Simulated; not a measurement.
HfSiO4: La on a Hf site

All numbers are calculated (PBE, collinear spin where a state has unpaired electrons to hold, no spin-orbit coupling; PAW set soft_2, 420 eV, k-mesh 2×2×2), not measured.

The relaxed host crystal (Kohn–Sham gap 5.31 eV over the whole zone):

```
Hf Si O
1.0
    -3.32245    3.32245    3.00747
     3.32245   -3.32245    3.00747
     3.32245    3.32245   -3.00747
Hf Si O
2 2 8
Direct
  0.00000 0.00000 0.00000
  0.75000 0.25000 0.50000
  0.25000 0.75000 0.50000
  0.50000 0.50000 0.00000
  0.13473 0.31894 0.81579
  0.06894 0.75315 0.68421
  0.06894 0.38473 0.31579
  0.50315 0.31894 0.18421
  0.68106 0.49685 0.81579
  0.61527 0.93106 0.68421
  0.24685 0.93106 0.31579
  0.68106 0.86527 0.18421
```

Supercell of 36 atoms, rows of the matrix [[0,1,1],[-1,0,-1],[-1,-2,0]] times the cell vectors; La on a Hf site at (0.000, 0.000, 0.000) in fractions of the cell above. Atoms are relaxed at the host's cell; charged cells sit in a uniform background. The cell loses 1 of its 6 Hf, so this is a heavily doped crystal.

The defect was relaxed in the charges 0, -1. Distances from the La atom (Å), by shell of the perfect crystal:

| shell | perfect crystal | state A | state B |
| --- | --- | --- | --- |
| 4 O | 2.14 | 2.23 | 2.22 |
| 4 O | 2.28 | 2.46 | 2.49 |
| 2 Si | 3.01 | 3.09 | 3.07 |

| state | moment of the cell (μB) | moment on La (μB) | 4f electrons on La | gap of the cell on the mesh (eV) | carriers |
| --- | --- | --- | --- | --- | --- |
| A | 1.00 | 0.07 | 0.4 | 0.00 | in a band of the host or near its edge |
| B | 0.00 | 0.00 | – | 4.56 | none in the bands |

On this mesh the host's own supercell has a gap of 5.32 eV.

Which state has which charge?

A has charge 0; B has charge -1.

At charge 0 a carrier lies in a band of the host or at its edge (levels aligned by the semicore states), so it isn't shown to be bound to the defect (semilocal functionals spread carriers too far and can miss a bound one), and no level is taken from that state.

No formation energy is given for the neutral state, since the neutral cell holds a carrier in a band.

No transition between neighbouring charges can be given. Lowest charge for a Fermi level at mid gap: -1, at the conduction band bottom: -1 (among the charges 0, -1). With the Fermi level at the valence band top the state -1 costs 4.79 eV, and 2.14 eV with the Fermi level at mid gap, which lies 2.65 eV above the valence band top; atoms are taken from and to the elements' standard states.

Caveats: semilocal functionals make gaps too small, which shifts levels too; small supercell, so energies and levels can be off by tenths of an eV; the atoms kept the symmetry of the start, so a distorted state could lie lower.

Timing: 7 of the runs behind this took 3.3 to 81 s of wall time each (median 9.4 s), on 8 threads of Arm Neoverse V2. For example: PBE single point (36 atoms), 3.3 s; PBE cell relaxation (2 runs, 12 atoms), 4.9 to 9.4 s each; PBE relaxation (2 runs, 36 atoms), 21 to 51 s each; PBE phonon run, 81 s. Launch command: `dft run input.yaml --threads 8 --pin off --max-ram 16384MiB --backend cpu --events-out ev --progress --plain --runs-dir out`. Each time covers all that its run computed. The machines were shared, so the times are rough. The program was a development build.
